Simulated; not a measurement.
## RbScS2 (R-3m), axial (c/a) deformation path

Theory: DFT PBE, scalar-relativistic, plane waves, PAW. Cutoff 420 eV, Γ-centred 9×9×9 k-points, Gaussian smearing of 0.05 eV. No spin polarisation. Energies are free energies at this smearing, counted from the undisturbed cell; pressure is positive in compression.

Zero of the scan (as given, not relaxed at this level; it stands at 1.4 GPa):

```xyz
4
Lattice="1.9149 1.1056 7.5520 -1.9149 1.1056 7.5520 0.0000 -2.2112 7.5520" Properties=species:S:1:pos:R:3 pbc="T T T"
Rb    0.0000    0.0000    0.0000
Sc    0.0000    0.0000   11.3280
S     0.0000    0.0000    5.1681
S     0.0000    0.0000   17.4879
```

At fixed volume and fractional coordinates, lengths along (0.000, 0.000, 1.000) are scaled against those across it; ρ is that ratio over its starting value.

```tsv
ρ	ΔE (meV/atom)	pressure (GPa)	gap on the mesh (eV)
0.800	135.7	1.5	1.63
0.850	76.3	1.6	1.75
0.920	20.9	1.6	1.91
0.960	4.7	1.5	1.86
1.000	0.0	1.4	1.76
1.050	9.9	1.3	1.60
1.100	37.0	1.1	1.42
1.200	139.9	0.9	0.85
1.300	302.0	0.8	0.00
```

Where the gap reads zero the k-mesh, chosen for the insulator, is on the coarse side.

Cost: 9 of the runs behind this (PBE single point; inputs of 4 atoms) took 5 to 6.1 s of wall time each (median 5.3 s), on one thread (processor not recorded). The program was a development build.
